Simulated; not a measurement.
Cl:

```
Cl
1.0
     3.14500   -2.25000    0.00000
     3.14500    2.25000    0.00000
     0.00000    0.00000    8.21000
Cl
4
Direct
  0.37000 0.63000 0.40000
  0.13000 0.87000 0.90000
  0.63000 0.37000 0.60000
  0.87000 0.13000 0.10000
```

```yaml
Program: an electronic-structure code
Task: relaxation of cell and atoms
Functional: BLYP
Potentials_or_basis: built-in PAW
Cutoff: "420 eV (not typed: the program's choice for these potentials)"
k_mesh: 7 × 7 × 4
Occupations: fermi-dirac, width 0.05 eV
Spin: no spin polarisation
```

At the start: volume 29.05 Å³/atom.

**Question.** Where does the relaxation end?

**Answer.** It ends after 24 steps and the volume is 55.22 Å³/atom (+90.1 %); space group Cmce (No. 64, to 0.05 Å).

The path:
```tsv
step	energy change (eV)	largest force (eV/Å)	volume (Å³)
1	0.0000	0.5655	116.19
2	-0.1106	0.0922	127.82
3	-0.1560	0.0546	138.09
4	-0.1777	0.0745	147.46
5	-0.1882	0.0199	152.99
6	-0.1893	0.0013	155.04
7	-0.1893	0.0006	154.52
8	-0.2052	0.0032	154.52
9	-0.2158	0.0066	159.06
10	-0.2243	0.0035	164.33
11	-0.2308	0.0028	170.10
12	-0.2348	0.0025	176.22
13	-0.2354	0.0014	181.54
14	-0.2356	0.0009	180.28
15	-0.2432	0.0015	180.28
16	-0.2484	0.0021	186.19
17	-0.2526	0.0022	192.27
18	-0.2558	0.0014	198.44
19	-0.2577	0.0005	204.59
20	-0.2579	0.0011	208.78
21	-0.2618	0.0009	208.78
22	-0.2642	0.0012	214.79
23	-0.2660	0.0013	220.89
24	-0.2663	0.0013	220.89
```

Final structure:
```
Cl
1.0
     5.57249   -2.30330    0.00000
     5.57249    2.30330    0.00000
     0.00000    0.00000    8.60496
Cl
4
Direct
  0.39438 0.60562 0.39486
  0.10562 0.89438 0.89486
  0.60562 0.39438 0.60514
  0.89438 0.10562 0.10514
```

Caveat: the volume moved by over 15 %; the plane-wave basis is chosen anew once the cell has moved, so the energies of steps on either side of that aren't comparable; the volume moved by +90 % from the deposited cell, more than functionals usually miss; the PAW data sets come from PBE, with cores solved anew for the run's functional, which leaves a small shift of forces and pressure.

Run time: the BLYP cell relaxation behind this (4 atoms in its input) took 74 s of wall time on 2 threads of Arm Neoverse V1, with a peak memory of 0.54 GiB. The command was `dft run input.yaml --threads 2 --pin off --max-ram 5632MiB --backend cpu --events-out ev --progress --plain --runs-dir out`. The host was shared, so the time is rough. The program was a development build.
